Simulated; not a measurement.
CaNi2:

```
CELL_PARAMETERS angstrom
0.00000 3.56266 3.56266
3.56266 0.00000 3.56266
3.56266 3.56266 0.00000
ATOMIC_POSITIONS crystal
Ni 0.12500 0.12500 0.62500
Ni 0.12500 0.62500 0.12500
Ni 0.62500 0.12500 0.12500
Ni 0.12500 0.12500 0.12500
Ca 0.75000 0.75000 0.75000
Ca 0.50000 0.50000 0.50000
```

The cell is a database's computed one.

Program: an electronic-structure code. Alike in all runs: task band structure; potentials or basis built-in PAW; spin collinear, ferromagnetic start; cell as given; k mesh 7 × 7 × 7; smearing fermi-dirac 0.05 eV.

Question: Order these runs on this cell by their pressure, lowest first.
A. level BLYP; cutoff (eV) 420
B. level r2SCAN; cutoff (eV) 500
C. level PBEsol; cutoff (eV) 420

Answer: C (-2.5 GPa), B (-0.2 GPa), A (7.0 GPa).

Caveats: the PAW data sets come from PBE, with cores solved anew for the run's functional, which leaves a small shift of forces and pressure; the starting moments weren't kept (some runs); the magnetic or orbital state may not be the lowest (some runs).

Runs at the PBE level aren't shown here.

Wall time of the runs with 6 atoms in the input: BLYP band structure, 83 s; PBEsol band structure, 2 min; r2SCAN band structure, 2.7 min. They ran on 2 threads of Intel Xeon at 2.5 GHz (Skylake/Cascade Lake). Each time covers all that its run computed. The hosts were shared, so the times are rough. The program was a development build.
